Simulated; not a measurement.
## Calculated 17O NMR of the central transition for CsCa₂Ta₃O₁₀

Cell: an entry of the Crystallography Open Database (COD), its atoms then relaxed with PBE in this cell.

```cif
data_CsCa2Ta3O10
_symmetry_space_group_name_H-M 'P4/mmm'
_symmetry_Int_Tables_number 123
_cell_length_a 3.8659
_cell_length_b 3.8659
_cell_length_c 15.2538
_cell_angle_alpha 90.000
_cell_angle_beta 90.000
_cell_angle_gamma 90.000
loop_
_atom_site_label
_atom_site_type_symbol
_atom_site_symmetry_multiplicity
_atom_site_Wyckoff_symbol
_atom_site_fract_x
_atom_site_fract_y
_atom_site_fract_z
Cs Cs 1 d 0.5000 0.5000 0.5000
Ca Ca 2 h 0.5000 0.5000 0.1488
Ta4 Ta 1 a 0.0000 0.0000 0.0000
Ta5 Ta 2 g 0.0000 0.0000 0.2814
O7 O 4 i 0.0000 0.5000 0.2520
O11 O 2 g 0.0000 0.0000 0.1288
O13 O 2 g 0.0000 0.0000 0.3986
O15 O 2 f 0.0000 0.5000 0.0000
```

One atom of each set is listed.

Level of theory: DFT, PBE, plane waves and PAW, scalar-relativistic, 420 eV cutoff, Γ-centred 5×5×2 k-points, Fermi–Dirac smearing 0.02 eV.

17O has I = 5/2 and Q = -25.58 mb (Pyykkö 2018); at 9.4 T its Larmor frequency is ν₀ = 54.3 MHz. Only the quadrupole interaction is simulated: positions count from each site's isotropic chemical shift, and J coupling is left out, as are shift anisotropy and dipolar coupling, which fast spinning averages.

Problem. Give C_Q, η, the quadrupolar product P_Q = |C_Q|(1 + η²/3)^½, the second-order isotropic shift and the breadth of the pattern (fast magic-angle spinning) for each O site.

Solution. 

```tsv
site	first shell	C_Q (MHz)	η	P_Q (MHz)	δ_QIS (ppm)	breadth (kHz)
O7	2 Ta at 1.98 Å, angle 154°; also 2 Ca at 2.49 Å	1.72	1.00	1.98	-8.01	0.951
O11	2 Ta at 1.96–2.33 Å, angle 180°; also 4 Ca at 2.75 Å	0.180	0.00	0.180	-0.0663	0.00771
O13	1 Ta at 1.79 Å; also 4 Cs at 3.14 Å	2.55	0.00	2.55	-13.3	1.54
O15	2 Ta at 1.93 Å, angle 180°; also 4 Ca at 2.98 Å	-0.426	0.04	0.426	-0.370	0.0436
```

δ_QIS = −(ν_Q²/30ν₀²)[I(I+1) − 3/4](1 + η²/3) × 10⁶ ppm with ν_Q = 3|C_Q|/[2I(2I−1)]; it falls as 1/B₀² in ppm, and the breadth as 1/B₀ in kHz.

An axis of threefold or higher order runs through O11 and O13, so V_zz lies along it and η is zero.

At this cell the PBE pressure is 7 GPa, so with PBE the cell would grow if it were relaxed. Without spin–orbit coupling the gradients at and beside Ta can be off by some per cent, at some sites by more. The database entry as given showed forces above 3 eV/Å or a pressure above 30 GPa, though relaxing it moves no atom far.

The relaxation (5 steps) took 74 s of wall time (74 s of CPU time) and 0.63 GiB at its peak, on 1 thread of Arm Neoverse V1 (aarch64; 28 cores open to the job, memory cap 2.5 GiB, no GPU), a shared host with a load of 0.9 a core.
